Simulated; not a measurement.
Crystal: CuF2.

```
Cu F
1.0
     3.32000    0.00000    0.00000
     0.00000    4.54000    0.00000
    -2.78687    0.00000    4.55893
Cu F
2 4
Direct
  0.00000 0.50000 0.50000
  0.00000 0.00000 0.00000
  0.25600 0.20000 0.80000
  0.74400 0.70000 0.70000
  0.74400 0.80000 0.20000
  0.25600 0.30000 0.30000
```

Base run:

| Property | Result |
| --- | --- |
| Program | unnamed code |
| Functional | LDA |
| Potentials or basis | built-in PAW |
| Cutoff | 420 eV (not typed: the program's choice for these potentials) |
| k mesh | 9 × 6 × 6 |
| Occupations | fermi-dirac, width 0.05 eV |
| Spin | no spin polarisation |

Its results: band gap on the k mesh none (metal or under the smearing width); pressure -7.0 GPa; largest force 0.261 eV/Å.

Question: The run is repeated on the same cell with these changes: functional from LDA to r2SCAN; cutoff from 420 eV (not typed: the program's choice for these potentials) to 500 eV (not typed: the program's choice for these potentials). What comes out?

Answer: Band gap on the k mesh none (metal or under the smearing width); pressure -1.2 GPa; largest force 0.293 eV/Å.

Caveats: the run has no spin polarisation; semilocal functionals often make such compounds metallic where correlation or magnetic order opens a gap, which also shifts bond lengths; the PAW data sets come from PBE, with cores solved anew for the run's functional, which leaves a small shift of forces and pressure.

Wall time of the runs with 6 atoms in the input: LDA band structure, 38 s; r2SCAN band structure, 73 s. They ran on 2 threads of Arm Neoverse N1. Launch command: `dft run input.yaml --threads 2 --pin off --max-ram 5632MiB --backend cpu --events-out ev --progress --plain --runs-dir out`. Each time covers all that its run computed. The hosts were shared, so the times are rough. The program was a development build.
